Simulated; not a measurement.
# Band structure of LaOs$_{2}$

```xyz
6
Lattice="0.0000 3.8680 3.8680 3.8680 0.0000 3.8680 3.8680 3.8680 0.0000" Properties=species:S:1:pos:R:3 pbc="T T T"
La    3.8680    3.8680    3.8680
La    5.8020    5.8020    5.8020
Os    0.9670    0.9670    0.9670
Os    0.9670    2.9010    2.9010
Os    2.9010    2.9010    0.9670
Os    2.9010    0.9670    2.9010
```

Atoms are numbered in the order listed.

The cell is COD entry 1537874, as deposited and not checked against the literature; nothing was relaxed.

No spin–orbit coupling, which matters for the heavy atoms here.

Computed with DFT, PBE, all-electron LAPW, scalar-relativistic.

Numerical set-up: a Γ-centred 7×7×7 k mesh, Fermi–Dirac smearing of 0.03 eV, basis error target 0.5 meV/atom, no spin polarisation.

Points in fractions of the reciprocal vectors of this cell: Γ (0, 0, 0), X (0.5, 0, 0.5), U (0.625, 0.25, 0.625), K (0.375, 0.375, 0.75), L (0.5, 0.5, 0.5), W (0.5, 0.25, 0.75). The path joins them by straight lines in the order Γ–X–U–K–Γ–L–W–X; legs that retrace an earlier one aren't tabulated. Energies are in eV from the Fermi level.

**Question.** Is there a gap?

**Answer.** none: bands cross the Fermi level, a metal.

**Question.** List the levels between -5 and 3.5 eV at the symmetry points.

**Answer.** 
Γ: -4.93, -3.50 (×2), -2.50 (×3), -0.70 (×2), -0.27 (×3), 0.14 (×3), 0.19 (×2), 0.99 (×3), 1.16, 2.88 (×3), 2.92, 3.02 (×3), 3.25 (×3), 3.50 (×3)
X: -3.55 (×2), -3.22 (×2), -2.72 (×2), -2.46 (×2), -2.40 (×2), -2.26 (×2), -1.78 (×2), -1.31 (×2), 0.20 (×2), 0.33 (×2), 1.46 (×2), 2.65 (×2), 2.99 (×2), 3.11 (×2), 3.28 (×2)
U: -3.79, -3.74, -3.51, -3.24, -3.22, -3.04, -2.96, -2.75, -2.34, -2.31, -1.88, -1.72, -1.44, -1.18, -1.18, -0.55, -0.42, -0.38, 0.53, 0.95, 1.77, 1.95, 2.62, 2.73, 2.91, 2.92, 2.93, 3.11, 3.28, 3.30
K: -3.79, -3.74, -3.51, -3.24, -3.22, -3.04, -2.96, -2.75, -2.34, -2.31, -1.88, -1.72, -1.44, -1.18, -1.18, -0.55, -0.42, -0.38, 0.53, 0.95, 1.77, 1.95, 2.62, 2.73, 2.91, 2.92, 2.93, 3.11, 3.28, 3.30
L: -4.48 (×2), -4.15, -3.95, -3.20, -2.87 (×2), -2.56, -2.33 (×2), -2.32 (×2), -2.27, -1.24 (×2), -0.15, -0.01 (×2), 0.64 (×2), 1.13 (×2), 1.36, 2.69 (×2), 2.93, 3.01, 3.24, 3.25 (×2), 3.35 (×2), 3.40
W: -3.73 (×2), -3.41 (×2), -3.30 (×2), -2.46 (×2), -2.45 (×2), -1.84 (×2), -1.76 (×2), -0.53 (×2), -0.36 (×2), 0.77 (×2), 1.86 (×2), 2.70 (×2), 2.85 (×2), 3.23 (×2), 3.27 (×2)

Time and hardware: the run behind this (6 atoms in its input) took 90 s of wall time on 2 threads (processor not recorded). The program was a development build.
